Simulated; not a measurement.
**AlAs: relaxation of cell and atoms with PBEsol**

AlAs:

```xyz
2
Lattice="0.0000 2.6485 2.6485 2.6485 0.0000 2.6485 2.6485 2.6485 0.0000" Properties=species:S:1:pos:R:3 pbc="T T T"
As    0.0000    0.0000    0.0000
Al    2.6485    2.6485    2.6485
```

Measurements of this composition are mostly on another form, of space group No. 216.

```
Program             : unnamed code
Task                : relaxation of cell and atoms
Functional          : PBEsol
Potentials or basis : all-electron LAPW, scalar-relativistic
Basis error allowed : 0.001 eV/atom
k mesh              : 9 × 9 × 9
Occupations         : fermi-dirac, width 0.05 eV
Spin                : no spin polarisation
```

```yaml
Relaxed_volume: 18.04 Å³/atom
Relaxed_cell: a = 3.709 Å, b = 3.709 Å, c = 3.709 Å, α = 60.00°, β = 60.00°, γ = 60.00°
Space_group_after_relaxing_to_0.05_Å: Fm-3m (No. 225)
Energy_gained_by_relaxing: 4.2 meV/atom
Ionic_steps: 4
Pressure_after_relaxing: 0.0 GPa
```

Step by step:
| step | energy change (eV) | largest force (eV/Å) | volume (Å³) |
| --- | --- | --- | --- |
| 1 | 0.0000 | 0.0000 | 37.15 |
| 2 | -0.0083 | 0.0000 | 35.94 |
| 3 | -0.0084 | 0.0000 | 36.09 |
| 4 | -0.0084 | 0.0000 | 36.09 |

Final structure:
```
CELL_PARAMETERS angstrom
0.00000 2.62282 2.62282
2.62282 0.00000 2.62282
2.62282 2.62282 0.00000
ATOMIC_POSITIONS crystal
As 0.00000 0.00000 0.00000
Al 0.50000 0.50000 0.50000
```

It took 14 s on 1 thread of Arm Neoverse V1, on a shared host, peak memory 0.27 GiB.
